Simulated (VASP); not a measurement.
A run of VASP 6.6.1:

The input INCAR:

```
SYSTEM = InAs
ALGO     = Normal         ! electronic algorithm
EDIFF    = 1E-7           ! SCF threshold, eV
ENCUT    = 520            ! plane-wave cutoff, eV
GGA      = CA             ! functional
ISIF     = 2              ! what is computed and relaxed
ISMEAR   = 0              ! smearing method
LASPH    = .TRUE.         ! aspherical terms in the spheres
LCHARG   = .TRUE.         ! write CHGCAR
LELF     = .TRUE.         ! ELF
LREAL    = .FALSE.        ! projectors in reciprocal space
LWAVE    = .FALSE.        ! write WAVECAR
NELM     = 100            ! most SCF steps
PREC     = Accurate       ! precision mode
SIGMA    = 0.02           ! smearing width, eV
```

File KPOINTS:

```
k-points
0
G
  7 7 4
  0 0 0
```

POSCAR

```
InAs
1.0
    4.3113997005      0.0000000000      0.0000000000
   -2.1556998503      3.7337816665      0.0000000000
    0.0000000000      0.0000000000      7.0887855800
In As
2 2
Direct
    0.3333333333      0.6666666667      0.0005881400
    0.6666666667      0.3333333333      0.5005881400
    0.3333333333      0.6666666667      0.3749118600
    0.6666666667      0.3333333333      0.8749118600
```

Potentials or basis: VASP PAW LDA potentials, release 64 (In_d, As).

Command:

```bash
$ cat potpaw_LDA.64/In_d/POTCAR potpaw_LDA.64/As/POTCAR > POTCAR
$ mpirun -np 1 vasp_std > vasp.out
```

Hardware: 1 thread of Intel(R) Xeon(R) 6975P-C (Granite Rapids), on a shared host.

Task: Estimate the wall time of this run.

Result: Wall time 21 s on 1 thread of Intel(R) Xeon(R) 6975P-C (Granite Rapids) (shared host), peak memory 0.21 GiB. Counts: scf iterations 14, k points 24.
